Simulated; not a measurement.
**All-electron card of Ca3BiN**

```
Ca Bi N
1.0
     4.90035    0.00000    0.00000
     0.00000    4.90035    0.00000
     0.00000    0.00000    4.90035
Ca Bi N
3 1 1
Direct
  0.50000 0.00000 0.50000
  0.00000 0.50000 0.50000
  0.50000 0.50000 0.00000
  0.00000 0.00000 0.00000
  0.50000 0.50000 0.50000
```

Atom numbers follow the list: Ca1, Ca2, Ca3, Bi4, N5.

Conventional cell: a = 4.900 Å, b = 4.900 Å, c = 4.900 Å, α = 90.00°, β = 90.00°, γ = 90.00°. Around Ca (atom 1) lie 2 N at 2.45 Å. Around Bi (atom 4) lie 12 Ca at 3.47 Å. N (atom 5) is surrounded by 6 Ca at 2.45 Å.

Structure from Materials Project entry mp-31149 (possibly hypothetical), not relaxed further.

Spin–orbit coupling is left out, though it moves levels of the heavy atoms by tenths of an eV or more.

All numbers are computed: DFT, PBEsol, all-electron LAPW, scalar-relativistic; DFT, PBEsol, PAW with the program's default frozen-core files, scalar-relativistic; DFT, PBEsol, all-electron PAW with datasets made for the crystal, scalar-relativistic.

For LAPW: a Γ-centred 5×5×5 k mesh, Fermi–Dirac smearing of 0.01 eV, basis error target 1 meV/atom, no spin polarisation. PAW takes a cutoff of 420 eV at this cell (files made with PBE, cores remade for this functional). The crystal-made all-electron datasets (AE datasets) take a cutoff of 260 eV at this cell. The runs share mesh, smearing and spin set-up. Values come from LAPW unless marked.

Spin–orbit coupling is left out, which moves gradients at and beside heavy atoms by some per cent and at worst by a factor of two.

```
Löwdin charges (with 1.07 e of the cell spilling out of the atomic basis, so their sizes and signs hang on that basis) : Ca1 1.51, Bi4 -1.70, N5 -1.75 e
Volume per atom                                                                                                        : 158.8 bohr³
```

Question: Give the computed value. Band gap.

Answer: 0.37 eV, direct at Γ (so small a gap may close at points that the mesh and path miss).

Question: Predict this quantity. Bader charges (from the PAW run).

Answer: Ca1 +1.31, Bi4 -1.95, N5 -1.99 e.

Question: Predict this quantity. Pressure at this cell.

Answer: -1.88 GPa.

Question: Give the computed value. Field gradients Vzz (crystal-made datasets).

Answer: Ca1 -8.63 (η = 0.00), Bi4 0 (under 0.004), N5 0 (under 0.004) in 10²¹ V/m².

Run times: 3 timed runs behind this (inputs of 5 atoms) needed 9.6 to 19 s of wall time each, on 2 threads of Intel Xeon 6975P-C (Granite Rapids). Launch command: `dft run input.yaml --threads 2 --pin off --max-ram 6144MiB --backend cpu --events-out ev --progress --plain --runs-dir out`. The hosts were shared, so the times are rough. The program was a development build.
